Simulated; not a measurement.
Crystal: LaNiC2.

```
La Ni C
1.0
     3.99680    0.00000    0.00000
     0.00000    2.26940    3.05973
     0.00000   -2.26940    3.05973
La Ni C
1 1 2
Direct
  0.00000 0.00054 0.00054
  0.50000 0.61158 0.61158
  0.50000 0.15180 0.45108
  0.50000 0.45108 0.15180
```

The cell is a database's computed one.

Program: an electronic-structure code. Alike in all runs: potentials or basis built-in PAW; spin collinear, ferromagnetic start; cell as given; smearing fermi-dirac 0.05 eV. Hardware: 2 threads of Arm Neoverse V2, on a shared host.

**Question.** Order these runs on this cell by their wall time, lowest first.
A. task band structure; level r2SCAN+U; U La f U = 6 eV, Ni d U = 5.3 eV; k mesh 7 × 7 × 7; cutoff (eV) 500; points for each segment of the path 14; hubbard projectors ortho-atomic (the default); double counting fll (the default)
B. task band structure; level r2SCAN; k mesh 7 × 7 × 7; cutoff (eV) 500; points for each segment of the path 14
C. task single point; level PBE; k mesh 9 × 10 × 10; cutoff (eV) 420
D. task single point; level PBE; k mesh 7 × 7 × 7; cutoff (eV) 250

**Answer.** D (6 s), C (32 s), B (78 s), A (170 s).

Caveats: the starting moments weren't kept; the magnetic or orbital state may not be the lowest (some runs); the U is typed as a test and isn't derived for this compound (some runs); the cutoff lies under the one recommended for these potentials (some runs).
